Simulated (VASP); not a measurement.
# SrFeO3 (Pm-3m) in VASP: a series of runs, part 2 of 2

VASP 6.6.1. The steps go on from the part before.

### 3 Electric field gradients, PBEsol, collinear spin, ferromagnetic start

Contents of INCAR:

```
SYSTEM = SrFeO3
ALGO = Normal
EDIFF = 1E-7
ENCUT = 520
GGA = PS
ISIF = 2
ISMEAR = -1
ISPIN = 2
LASPH = .TRUE.
LCHARG = .FALSE.
LEFG = .TRUE.
LMAXMIX = 4
LORBIT = 11
LREAL = .FALSE.
LWAVE = .FALSE.
MAGMOM = 0 4 0 0 0
NELM = 120
PREC = Accurate
SIGMA = 0.05
```

Contents of KPOINTS:

```
k-points
0
G
  9 9 9
  0 0 0
```

Contents of POSCAR:

```
SrFeO3
1.0
    3.8288137933      0.0000000000      0.0000000000
    0.0000000000      3.8288137933      0.0000000000
    0.0000000000      0.0000000000      3.8288137933
Sr Fe O
1 1 3
Direct
    0.0000000000      0.0000000000      0.0000000000
    0.5000000000      0.5000000000      0.5000000000
    0.0000000000      0.5000000000      0.5000000000
    0.5000000000      0.0000000000      0.5000000000
    0.5000000000      0.5000000000      0.0000000000
```

Potentials or basis: VASP PAW PBE potentials, release 64 (Sr_sv, Fe, O).

Command:

```console
cat potpaw_PBE.64/Sr_sv/POTCAR potpaw_PBE.64/Fe/POTCAR potpaw_PBE.64/O/POTCAR > POTCAR
mpirun -np 1 vasp_std > vasp.out
```

OUTCAR:

```text
SYSTEM = SrFeO3
   EDIFF = 1E-7
   ENCUT = 520
   GGA = PS
   ISIF = 2
   ISMEAR = -1
   ISPIN = 2
   LASPH = .TRUE.
   LORBIT = 11
   LREAL = .FALSE.
   NELM = 120
   PREC = Accurate

 ion  position               nearest neighbor table
   1  0.000  0.000  0.000-   3 2.71   4 2.71   5 2.71   3 2.71   4 2.71   3 2.71   5 2.71   3 2.71
                             4 2.71   5 2.71   4 2.71   5 2.71   2 3.32   2 3.32   2 3.32   2 3.32
   2  0.500  0.500  0.500-   3 1.91   4 1.91   5 1.91   5 1.91   4 1.91   3 1.91   1 3.32   1 3.32
                             1 3.32   1 3.32   1 3.32   1 3.32   1 3.32   1 3.32
   3  0.000  0.500  0.500-   2 1.91   2 1.91   1 2.71   1 2.71   1 2.71   1 2.71
   4  0.500  0.000  0.500-   2 1.91   2 1.91   1 2.71   1 2.71   1 2.71   1 2.71
   5  0.500  0.500  0.000-   2 1.91   2 1.91   1 2.71   1 2.71   1 2.71   1 2.71

  LATTYP: Found a simple cubic cell.
 ALAT       =     3.8288137933

  Lattice vectors:

 A1 = (   3.8288137933,   0.0000000000,   0.0000000000)
 A2 = (   0.0000000000,   3.8288137933,   0.0000000000)
 A3 = (   0.0000000000,   0.0000000000,   3.8288137933)

Analysis of symmetry for initial positions (statically):
=====================================================================
 Subroutine PRICEL returns:
 Original cell was already a primitive cell.

 Routine SETGRP: Setting up the symmetry group for a
 simple cubic supercell.

 Subroutine GETGRP returns: Found 48 space group operations
 (whereof 48 operations were pure point group operations)
 out of a pool of 48 trial point group operations.

The static configuration has the point symmetry O_h .
[... 1507 lines left out ...]
     3.828813793  0.000000000  0.000000000     0.261177496  0.000000000  0.000000000
     0.000000000  3.828813793  0.000000000     0.000000000  0.261177496  0.000000000
     0.000000000  0.000000000  3.828813793     0.000000000  0.000000000  0.261177496

 POSITION                                       TOTAL-FORCE (eV/Angst)
 -----------------------------------------------------------------------------------
      0.00000      0.00000      0.00000         0.000000      0.000000      0.000000
      1.91441      1.91441      1.91441         0.000000      0.000000      0.000000
      0.00000      1.91441      1.91441         0.000000      0.000000      0.000000
      1.91441      0.00000      1.91441         0.000000      0.000000      0.000000
      1.91441      1.91441      0.00000         0.000000      0.000000      0.000000
 -----------------------------------------------------------------------------------
    total drift:                                0.000000      0.000000      0.000000

  FREE ENERGIE OF THE ION-ELECTRON SYSTEM (eV)
  ---------------------------------------------------
  free  energy   TOTEN  =       -36.7150188527 eV

  energy  without entropy=      -36.7067462389  energy(sigma->0) =      -36.71088255

 Electric field gradients (V/A^2)
---------------------------------------------------------------------
 ion       V_xx      V_yy      V_zz      V_xy      V_xz      V_yz
---------------------------------------------------------------------
   1       0.000     0.000     0.000    -0.000    -0.000    -0.000
   2      -0.000    -0.000     0.000    -0.000     0.000     0.000
   3     113.984   -56.992   -56.992     0.000    -0.000    -0.000
   4     -56.992   113.984   -56.992     0.000    -0.000    -0.000
   5     -56.992   -56.992   113.984    -0.000    -0.000     0.000
---------------------------------------------------------------------

 Electric field gradients after diagonalization (V/A^2)
 (convention: |V_zz| > |V_xx| > |V_yy|)
----------------------------------------------------------------------
 ion       V_xx      V_yy      V_zz     asymmetry (V_yy - V_xx)/ V_zz
----------------------------------------------------------------------
   1       0.000     0.000     0.000      -0.142
   2      -0.000    -0.000     0.000       0.107
   3     -56.992   -56.992   113.984       0.000
   4     -56.992   -56.992   113.984       0.000
   5     -56.992   -56.992   113.984       0.000
----------------------------------------------------------------------

           NMR quadrupolar parameters

 Cq : quadrupolar parameter    Cq=e*Q*V_zz/h
 eta: asymmetry parameters     (V_yy - V_xx)/ V_zz
 Q  : nuclear electric quadrupole moment in mb (millibarn)
----------------------------------------------------------------------
 ion       Cq(MHz)       eta       Q (mb)
----------------------------------------------------------------------
   1       0.000      -0.142       1.000
   2       0.000       0.107       1.000
   3       0.276       0.000       1.000
   4       0.276       0.000       1.000
   5       0.276       0.000       1.000
----------------------------------------------------------------------

 total charge

# of ion       s       p       d       tot
------------------------------------------
    1        1.999   5.767   0.220   7.985
    2        0.433   0.703   6.043   7.180
    3        1.563   3.408   0.000   4.971
    4        1.563   3.408   0.000   4.971
    5        1.563   3.408   0.000   4.971
--------------------------------------------------
tot          7.121  16.695   6.263  30.080

 magnetization (x)

# of ion       s       p       d       tot
------------------------------------------
    1        0.001   0.005   0.006   0.012
    2        0.015   0.013   2.803   2.832
    3        0.011   0.145   0.000   0.155
    4        0.011   0.145   0.000   0.155
    5        0.011   0.145   0.000   0.155
--------------------------------------------------
tot          0.049   0.452   2.809   3.310
```

OSZICAR:

```text
N       E                     dE             d eps       ncg     rms          rms(c)
DAV:   1     0.318851495177E+03    0.31885E+03   -0.18637E+04  3360   0.164E+03
DAV:   2    -0.163596991403E+02   -0.33521E+03   -0.31513E+03  3856   0.389E+02
DAV:   3    -0.470284261579E+02   -0.30669E+02   -0.30140E+02  4192   0.128E+02
DAV:   4    -0.480473133371E+02   -0.10189E+01   -0.10167E+01  5584   0.220E+01
DAV:   5    -0.480684655313E+02   -0.21152E-01   -0.21149E-01  4064   0.242E+00    0.337E+01
DAV:   6    -0.485016973629E+02   -0.43323E+00   -0.69244E+01  4280   0.111E+02    0.616E+01
DAV:   7    -0.376827024090E+02    0.10819E+02   -0.37703E+01  3520   0.136E+02    0.172E+01
DAV:   8    -0.367037031080E+02    0.97900E+00   -0.52567E+00  4864   0.312E+01    0.713E+00
DAV:   9    -0.367204261505E+02   -0.16723E-01   -0.48019E-01  5360   0.113E+01    0.333E+00
DAV:  10    -0.367152486500E+02    0.51775E-02   -0.48739E-02  4512   0.216E+00    0.127E+00
DAV:  11    -0.367152017454E+02    0.46905E-04   -0.57223E-03  4904   0.654E-01    0.400E-01
DAV:  12    -0.367151086346E+02    0.93111E-04   -0.76880E-04  4472   0.550E-01    0.193E-01
DAV:  13    -0.367150051579E+02    0.10348E-03   -0.40125E-04  4568   0.492E-01    0.679E-02
DAV:  14    -0.367150179368E+02   -0.12779E-04   -0.58025E-05  4624   0.622E-02    0.522E-02
DAV:  15    -0.367150217610E+02   -0.38242E-05   -0.14446E-05  5048   0.357E-02    0.250E-02
DAV:  16    -0.367150192696E+02    0.24914E-05   -0.25935E-06  4640   0.413E-02    0.834E-03
DAV:  17    -0.367150189077E+02    0.36187E-06   -0.95529E-07  4656   0.126E-02    0.329E-03
DAV:  18    -0.367150188527E+02    0.55038E-07   -0.58779E-08  2472   0.279E-03
   1 F= -.36715019E+02 E0= -.36710883E+02  d E =-.827261E-02  mag=     3.4965
```

Run time: 45 s. Hardware: 1 thread of Intel Xeon 6975P-C (Granite Rapids), shared host; peak memory 0.22 GiB.

What came out:

| Item | Value |
| --- | --- |
| Free energy | -36.7150 eV |
| Pressure | -4.3 GPa |
| Band gap on the k mesh | none (metal or under the smearing width) |
| Net moment | 3.50 μB per cell |
| Site moments | Sr +0.01; Fe +2.83; O +0.15 μB |
| Valence electrons inside the program's atomic spheres | Sr 7.99; Fe 7.18; O 4.97 |

Levels at points of the mesh, in eV from the Fermi level:
Spin up:
| k point | band 18 | band 19 | band 20 | band 21 | band 22 | band 23 |
| --- | --- | --- | --- | --- | --- | --- |
| (0.00, 0.00, 0.00) | -1.88 | -1.11 | -1.11 | -1.11 | 5.07 | 5.07 |
Spin down:
```tsv
k point	band 13	band 14	band 15	band 16	band 17	band 18	band 19	band 20
(0.00, 0.00, 0.00)	-1.49	-0.82	-0.82	-0.82	-0.58	-0.58	-0.58	0.58
```

Electric field gradients, principal values (V/Å²):
```csv
atom,Vxx,Vyy,Vzz
1 Sr,0.000,0.000,0.000
2 Fe,0.000,0.000,0.000
3 O,-56.992,-56.992,113.984
4 O,-56.992,-56.992,113.984
5 O,-56.992,-56.992,113.984
```

Caveat: the PAW data sets were made with another functional, which shifts forces and pressure a little; a cell with one magnetic atom can't hold antiferromagnetic order, which such compounds often take; semilocal functionals often make such compounds metallic where correlation or magnetic order opens a gap, which also shifts bond lengths.
